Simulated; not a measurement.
The calculation used DFT PBE, scalar-relativistic, plane waves, PAW. All cells share a 420 eV cutoff and Γ-centred k meshes spaced at most 0.3 Å⁻¹ (0.19 for metals, 2π included).

All energies are static (0 K, no zero-point motion). The comparison covers the computed candidates alone. For metals, differences of a few meV/atom aren't resolved. No run is spin-polarised.

5 distinct structures were compared, and only named types are asked about.

(1) Which is lower for CsNa2, the Ni2In or the ThSi2 structure, and by how much?

(2) Which is lower for CsNa2, the Ni2In or the hexagonal Laves (C14) structure, and by how much?

(3) Which is lower for CsNa2, the hexagonal Laves (C14) or the ThSi2 structure, and by how much?

## Answers

(1) The ThSi2 structure, by 33 meV/atom. It takes 63.4 Å³/atom against 60.7.

(2) The hexagonal Laves (C14) structure, by 79 meV/atom. It takes 56.6 Å³/atom against 60.7.

(3) The hexagonal Laves (C14) structure, by 46 meV/atom. It takes 56.6 Å³/atom against 63.4.

Cost: 7 of the runs behind this (PBE cell relaxation; inputs of 3 to 12 atoms) needed 31 s to 4.8 min of wall time each (median 95 s), on one thread of various Arm Neoverse and Intel Xeon processors (where recorded). Some hosts were shared with other jobs. The program was a development build.
